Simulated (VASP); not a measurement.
Input of a VASP 6.6.1 run:

INCAR

```
SYSTEM = AlAs
PREC = Accurate
ENCUT = 520
EDIFF = 1E-7
ISMEAR = -1
SIGMA = 0.05
LREAL = .FALSE.
LASPH = .TRUE.
NELM = 100
ALGO = Normal
ISIF = 2
LWAVE = .FALSE.
LCHARG = .TRUE.
GGA = PE
LELF = .TRUE.
LVHAR = .TRUE.
NBANDS = 16
```

The input KPOINTS:

```
regular mesh
0
G
  8 8 4
  0 0 0
```

The input POSCAR:

```
AlAs
1.0
    4.0023940520      0.0000000000      0.0000000000
   -2.0011970260      3.4661749250      0.0000000000
    0.0000000000      0.0000000000      6.5778050000
As Al
2 2
Direct
    0.6666666667      0.3333333333      0.8753170000
    0.3333333333      0.6666666667      0.3753170000
    0.6666666667      0.3333333333      0.5006830000
    0.3333333333      0.6666666667      0.0006830000
```

Potentials or basis: VASP PAW PBE potentials, release 64 (As, Al).

Command:

```console
$ cat potpaw_PBE.64/As/POTCAR potpaw_PBE.64/Al/POTCAR > POTCAR
$ mpirun -np 1 vasp_std > vasp.out
```

What does it give for the largest force?

0.011 eV/Å.

Estimate the band gap on the k mesh.

1.74 eV, indirect (least direct gap 1.78 eV).

Estimate the pressure.

2.3 GPa.

Forces on the atoms (eV/Å):
```
As   0.000  0.000 -0.011
As   0.000  0.000 -0.011
Al   0.000  0.000  0.011
Al   0.000  0.000  0.011
```

A k mesh can miss the band edges. Expect the measured gap to be larger: semilocal functionals such as PBE lack the derivative discontinuity.

Time and hardware: the PBE single point behind this (4 atoms in its input) took 23 s on one MPI rank of AMD EPYC 9R45 (Zen 5). The host was shared with other jobs, which can slow a run.
